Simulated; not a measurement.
Ga vacancy in InGaP2

Method: DFT PBE, scalar-relativistic, plane waves, PAW. Settings: 420 eV cutoff, 2×2×2 k-mesh, shifted by half a step, Gaussian smearing of 0.01 eV, collinear spin in charge 0, -1, -2, -3 alone.

Host crystal, relaxed:

```cif
data_structure
_symmetry_space_group_name_H-M 'P 1'
_symmetry_Int_Tables_number 1
_cell_length_a 7.0453
_cell_length_b 7.0453
_cell_length_c 7.0453
_cell_angle_alpha 33.436
_cell_angle_beta 33.436
_cell_angle_gamma 33.436
_cell_volume 94.55
loop_
_atom_site_label
_atom_site_type_symbol
_atom_site_fract_x
_atom_site_fract_y
_atom_site_fract_z
_atom_site_occupancy
In1 In 0.50053 0.50053 0.50053 1
Ga1 Ga 0.00022 0.00022 0.00022 1
P1 P 0.11949 0.11949 0.11949 1
P2 P 0.62976 0.62976 0.62976 1
```

Supercell of 28 atoms, rows in host cell vectors: 2 -1 0; 0 2 -1; -1 0 2. Atoms relax at the host's cell from a start displaced at random by 0.05 Å near the defect, so other minima may exist. The cell is small, so energies carry finite-size errors of tenths of an eV. The host's Kohn–Sham gap is 0.53 eV. Atoms are taken from and returned to the elements' standard states. Charged cells are corrected for image charges with the computed static dielectric tensor (mean 14.4) and aligned with the host's potential at far atoms (alignment terms reach 0.91 eV; the program doubts the alignment in some charges, where it is up to 0.91 eV). No band-filling term is added, and the Fermi level counts from the host's valence band top.

Starting moments were lost in some runs.

Defect: Ga vacancy set at (0.000, 0.000, 0.000) of the host cell. In charge +1 some atom moved by up to 0.6 Å, so the relaxed defect can differ in kind from the start. Before relaxation its nearest neighbours are 1 P at 2.38 Å, 3 P at 2.45 Å.

```tsv
charge	E_f at the valence band top (eV)	over the neutral state (eV)	moment (μB)	largest move (Å)	atoms near the site
+1	4.37	0.25	0.00	0.60	1 P at 1.80 Å, 1 P at 2.41 Å, 1 P at 2.42 Å, 1 P at 2.43 Å
0	4.12	0.00	0.50	0.37	1 P at 2.01 Å, 2 P at 2.41 Å, 1 P at 2.44 Å
-1	4.20	0.08	0.50	0.29	1 P at 2.08 Å, 1 P at 2.39 Å, 1 P at 2.41 Å, 1 P at 2.42 Å
-2	4.53	0.41	1.00	0.26	1 P at 2.12 Å, 1 P at 2.39 Å, 1 P at 2.42 Å, 1 P at 2.43 Å
-3	5.06	0.94	0.00	0.23	1 P at 2.14 Å, 1 P at 2.39 Å, 1 P at 2.42 Å, 1 P at 2.43 Å
```

Among the charges computed the stable one is 0 at the valence band top, changing to -1 at 0.08 eV, changing to -2 at 0.33 eV, changing to -3 at 0.53 eV. In charge +1 the extra carrier would gain by moving to a band edge of the host, so it isn't bound in the gap. In charge 0, -1, -2 the cell has partly filled bands: a level of the defect may be part filled, the carrier may sit in the host's bands, or levels may cross between the k points, so transitions that involve it are doubtful. Without the alignment that the program doubts, the level (0/-1) would lie at -0.44 eV, outside the gap, so these runs don't decide whether the defect changes charge there. Fractional moments come from partly filled bands of the small cell.

Time and hardware: 9 of the runs behind this took 4.3 s to 7.3 min of wall time each (median 83 s), on 1 to 4 threads of AMD EPYC 9R45 (Zen 5) or Arm Neoverse V2 (where recorded). Among them: PBE single point (28 atoms), 4.3 s on 4 threads; PBE relaxation (5 runs, 27 atoms), 83 s to 7.3 min each on 4 threads. Launch command of the longest: `dft run input.yaml --threads 4 --pin off --max-ram 10240MiB --backend cpu --events-out ev --progress --plain --runs-dir out`. The times give a sense of scale, and aren't a controlled comparison. Some machines were shared, so the times are rough. The program was a development build.
